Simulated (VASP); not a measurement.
Crystal: CsGeI3.

```
CELL_PARAMETERS angstrom
4.17910 2.41280 3.53660
-4.17910 2.41280 3.53660
0.00000 -4.82561 3.53660
ATOMIC_POSITIONS crystal
Cs 0.00895 0.00598 0.00719
Ge 0.54288 0.54111 0.54193
I 0.50188 0.99993 0.51095
I 0.50740 0.50887 0.99314
I 0.00093 0.50614 0.50882
```

The cell isn't the ideal one: all atoms moved at random, sigma 0.05 Å a component.

```yaml
Program: VASP 6.6.1
Task: relaxation of cell and atoms
Functional: PBE
Potentials_or_basis: VASP PAW PBE potentials, release 64 (Cs_sv, Ge_d, I)
Cutoff: 600 eV
k_mesh: 5 × 5 × 5
Occupations: gaussian, width 0.05 eV
Spin: no spin polarisation
```

At the start: pressure 1.1 GPa; volume 42.79 Å³/atom.

Where does the relaxation end?

Over 14 steps the energy falls by 9.7 meV/atom and the volume is 45.44 Å³/atom (+6.2 %); space group R3m (No. 160, to 0.05 Å).

The path:
| step | energy change (eV) | largest force (eV/Å) | pressure (GPa) | volume (Å³) |
| --- | --- | --- | --- | --- |
| 1 | 0.0000 | 0.3876 | 1.12 | 213.96 |
| 2 | -0.0456 | 0.0595 | 0.14 | 223.40 |
| 3 | -0.0462 | 0.0528 | 0.00 | 224.84 |
| 4 | -0.0462 | 0.0494 | 0.06 | 224.62 |
| 5 | -0.0466 | 0.0444 | 0.02 | 224.87 |
| 6 | -0.0475 | 0.0297 | 0.02 | 225.63 |
| 7 | -0.0478 | 0.0301 | 0.01 | 227.14 |
| 8 | -0.0479 | 0.0212 | 0.00 | 226.68 |
| 9 | -0.0483 | 0.0163 | -0.01 | 226.91 |
| 10 | -0.0483 | 0.0189 | -0.01 | 226.95 |
| 11 | -0.0483 | 0.0242 | -0.01 | 227.03 |
| 12 | -0.0483 | 0.0211 | 0.00 | 226.99 |
| 13 | -0.0484 | 0.0114 | -0.03 | 227.13 |
| 14 | -0.0485 | 0.0086 | -0.03 | 227.19 |

Final structure:
```
CELL_PARAMETERS angstrom
4.25646 2.46321 3.62092
-4.25190 2.46460 3.61452
0.00354 -4.92047 3.61265
ATOMIC_POSITIONS crystal
Cs 0.00893 0.00704 0.00830
Ge 0.54229 0.54196 0.54182
I 0.50447 0.99934 0.50721
I 0.50751 0.50737 0.99843
I 0.99884 0.50631 0.50627
```

Run time: the PBE cell relaxation behind this (5 atoms in its input) needed 19 min of wall time on one MPI rank of Intel Xeon 6975P-C (Granite Rapids). The command was `mpirun -np 1 vasp_std > vasp.out`. The host was shared with other jobs, which can slow a run.
